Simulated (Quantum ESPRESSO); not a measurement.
Crystal: CaC2.

```
CELL_PARAMETERS angstrom
-1.93430 1.93430 3.20211
1.93430 -1.93430 3.20211
1.93430 1.93430 -3.20211
ATOMIC_POSITIONS crystal
Ca 0.00000 0.00000 0.00000
C 0.40211 0.40211 0.00000
C 0.59789 0.59789 0.00000
```

The cell comes from a database or a generator and needn't be the stable form of this composition.

Base run:

| Quantity | Value |
| --- | --- |
| Program | Quantum ESPRESSO 7.5 |
| Functional | PBE |
| Potentials or basis | GBRV 1.5 PBE |
| Cutoff | 612 eV |
| Density cutoff | 4898 eV |
| k mesh | 8 × 8 × 8, shifted |
| Occupations | fermi-dirac, width 0.05 eV |
| Spin | no spin polarisation |

Its results: pressure 1.2 GPa; largest force 0.740 eV/Å; electronic dielectric tensor (diagonal) 3.61, 3.61, 4.63.

**Question.** After a change of settings the same cell gave: pressure -4.3 GPa; largest force 0.251 eV/Å; electronic dielectric tensor (diagonal) 3.73, 3.73, 4.73. Which change was it?
A. functional from PBE to WC
B. functional from PBE to LDA; potentials or basis from GBRV 1.5 PBE to GBRV 1.5 LDA
C. functional from PBE to BLYP
D. functional from PBE to AM05

**Answer.** B.

Caveats: the cell is more than 3 GPa from zero pressure, which shifts response properties (some runs).

Timing: 6 timed runs behind this (inputs of 3 atoms) took 10 to 11 min of wall time each (median 11 min), on one thread of Intel Xeon at 2.5 GHz (Skylake/Cascade Lake). The hosts were shared, so the times are rough.
